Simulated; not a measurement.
SiP₂O₇: do the settings matter for the field gradients?

Cell: an entry of the Crystallography Open Database (COD), ions relaxed with PBE at fixed cell.

Space group P6_3/m (No. 176); a = 4.7158, c = 11.9170 Å, γ = 120.00°.

| site | Wyckoff | site symmetry | x | y | z |
| --- | --- | --- | --- | --- | --- |
| Si | 2b | -3.. | 0.0000 | 0.0000 | 0.0000 |
| P | 4f | 3.. | 0.6667 | 0.3333 | 0.3808 |
| O7 | 12i | 1 | 0.9450 | 0.2735 | 0.0868 |
| O13 | 2d | -6.. | 0.6667 | 0.3333 | 0.2500 |

One atom of each set is listed.

Reference run. Method: Kohn–Sham DFT, PBE, plane waves and PAW, scalar-relativistic, 420 eV cutoff, Γ-centred 6×6×2 k-points, Fermi–Dirac smearing 0.02 eV.

(1) The input is changed as follows: `basis.ecutwfc`: not typed → 600 eV; `basis.ecutrho_ratio`: not typed → 8; `kpoints.mp_grid.grid`: [6, 6, 2] → [5, 5, 2]. What happens to V_zz (10²¹ V/m²) and η?

## Answers

(1) 

| site | V_zz reference | η reference | V_zz changed | η changed |
| --- | --- | --- | --- | --- |
| Si | 0.23 | 0.00 | 0.23 | 0.00 |
| P | 4.11 | 0.00 | 4.12 | 0.00 |
| O7 | 12.11 | 0.30 | 12.12 | 0.30 |
| O13 | 15.91 | 0.00 | 15.94 | 0.00 |

The largest change of V_zz is on O13, from 15.91 to 15.94. New warnings: structure snapped to symmetry. In the changed run the k-mesh is coarser than the standard one, yet the gradients stay close to the reference.

On the reference run: At this cell the PBE pressure is 5 GPa (principal stresses up to 8 GPa in size), so with PBE the cell would grow if it were relaxed. The database positions were far from equilibrium, so the relaxed structure may not be the compound's real one.

Of two timed runs behind this (inputs of 20 atoms), the shorter took 22 s of wall time and the longer 2 min, on one thread of Intel Xeon Platinum 8375C (Ice Lake). Launch command: `dft run input.yaml --threads 1 --pin off --max-ram 2560MiB --backend cpu --events-out ev --progress --plain --runs-dir out`. The hosts were shared, and the program was a development build.
